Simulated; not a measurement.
**CaF$_{2}$ (P4/mmm), a vibration from a frozen displacement**

Level of theory: DFT PBEsol, scalar-relativistic, plane waves, PAW. Cutoff 420 eV, Γ-centred 6×6×8 k-points, Gaussian smearing of 0.05 eV. No spin polarisation. Energies are free energies at this smearing, counted from the undisturbed cell; pressure is positive in compression.

Zero of the scan (as given, not relaxed at this level; it stands at -3.9 GPa; this form isn't the usual structure):

```
Ca F
1.0
     3.74957    0.00000    0.00000
     0.00000    3.74957    0.00000
     0.00000    0.00000    3.02289
Ca F
1 2
Cartesian
  0.0000 0.0000 1.5114
  0.0000 1.8748 0.0000
  1.8748 0.0000 0.0000
```

Every F atom is moved by x along the Cartesian unit vector (0.577, 0.577, 0.577); the cell and all other atoms stay fixed. The cell's volume is 42.50 Å³; the moved atoms weigh 37.997 u together and the others 40.078 u. Some rows repeat others by symmetry and weren't run.

| x (Å) | ΔE (meV/cell) | total force on the moved atoms along the move (eV/Å) | pressure (GPa) |
| --- | --- | --- | --- |
| -0.3000 | 116.45 | 0.9324 | -0.7924 |
| -0.2625 | 84.95 | 0.7522 | -1.5469 |
| -0.2250 | 59.72 | 0.5971 | -2.1867 |
| -0.1500 | 24.70 | 0.3491 | -3.1450 |
| -0.0750 | 5.90 | 0.1598 | -3.7042 |
| 0.0000 | 0.00 | 0.0000 | -3.8878 |
| 0.0750 | 5.90 | -0.1598 | -3.7042 |
| 0.1500 | 24.70 | -0.3491 | -3.1450 |
| 0.2250 | 59.72 | -0.5971 | -2.1867 |
| 0.2625 | 84.95 | -0.7522 | -1.5469 |
| 0.3000 | 116.45 | -0.9324 | -0.7924 |

Task: What frequency belongs to this motion?

Result: The force constant is k = −dF/dx = 2.131 eV/Å², from the parabola through x = -0.0750, 0 and 0.0750. In every cell the moved atoms swing against the rest, so the mass is μ = m₁m₂/(m₁ + m₂) = 19.505 u, and ν̃ = 521.5 cm⁻¹ × √(|k|/μ) = 172 cm⁻¹, at this cell's pressure of -3.9 GPa. The pattern needn't be a normal mode: ν̃² is then a weighted mean of the squared nonzero frequencies at the zone centre of this cell, taken without macroscopic field, so it lies between the lowest and the highest of them.

Task: How far does the harmonic law reach?

Result: At x = -0.300 Å, kx²/2 = 95.89 meV against the computed 116.45 meV (+21.4 %): the well stiffens in this direction at large amplitude.

Task: The pressure changes with x². What does that say about the frequency under compression?

Result: With E = k(V)x²/2, k ∝ V^(−2γ) and x scaling with the cell as V^(1/3), P − P0 = −∂E/∂V = (2γ − 2/3) ΔE/V. At x = 0.1500 Å, V(P − P0) = 42.50 × 0.74287 / 160.2 eV = 197.06 meV and ΔE = 24.70 meV, so γ = 1/3 + V(P − P0)/(2ΔE) = 4.32. This is the Grüneisen parameter of the motion under uniform scaling of the cell: shrinking the cell evenly by 1 % in volume raises the frequency by about 4.32 %.

Run times: 6 of the runs behind this (PBEsol single point; inputs of 3 atoms) took 3.4 to 10 s of wall time each (median 7.1 s), on one thread (processor not recorded). Launch command: `dft run input.yaml --threads 1 --pin off --max-ram 1228MiB --backend cpu --events-out ev --progress --plain --runs-dir out`. The program was a development build.
